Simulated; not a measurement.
NiI2:

```
I Ni
1.0
     1.94600    1.12352    6.54467
    -1.94600    1.12352    6.54467
     0.00000   -2.24705    6.54467
I Ni
2 1
Cartesian
  0.0000 0.0000 14.7255
  0.0000 0.0000 4.9085
  0.0000 0.0000 0.0000
```

Base run:

```yaml
Program: an electronic-structure code
Functional: PBEsol
Potentials_or_basis: built-in PAW
Cutoff: 420 eV
Density_cutoff: 1680 eV
k_mesh: 8 × 8 × 8
Occupations: fermi-dirac, width 0.05 eV
Spin: collinear spin, ferromagnetic start
Starting_moments: "[0.0, 0.0, 1.0] μB"
Hubbard_terms: Ni d U = 5 eV
```

Its results: band gap on the k mesh 0.69 eV, indirect (least direct gap 1.07 eV); pressure -1.6 GPa; net moment 2.00 μB per cell; site moments I +0.17; Ni +1.46 μB; largest force 0.758 eV/Å.

Q: The run is repeated on the same cell with these changes: hubbard terms from Ni d U = 5 eV to Ni d U = 3 eV. What comes out?

A: Band gap on the k mesh 0.36 eV, indirect (least direct gap 0.75 eV); pressure -2.3 GPa; net moment 2.00 μB per cell; site moments I +0.20; Ni +1.37 μB; largest force 0.870 eV/Å.

Caveats: the magnetic or orbital state may not be the lowest; spin-orbit coupling is left out, which moves the levels of the heavy elements; the PAW data sets come from PBE, with cores solved anew for the run's functional, which leaves a small shift of forces and pressure; the density of states is complete only up to the lowest level of the last band computed.

A k mesh can miss the band edges.

Not every run made on this cell is shown here.

Cost: of two timed runs behind this (inputs of 3 atoms), the shorter took 42 s of wall time and the longer 47 s, on 2 threads of Arm Neoverse V1. Launch command: `dft run input.yaml --threads 2 --pin off --max-ram 5632MiB --backend cpu --events-out ev --progress --plain --runs-dir out`. The hosts were shared with other jobs. The program was a development build.
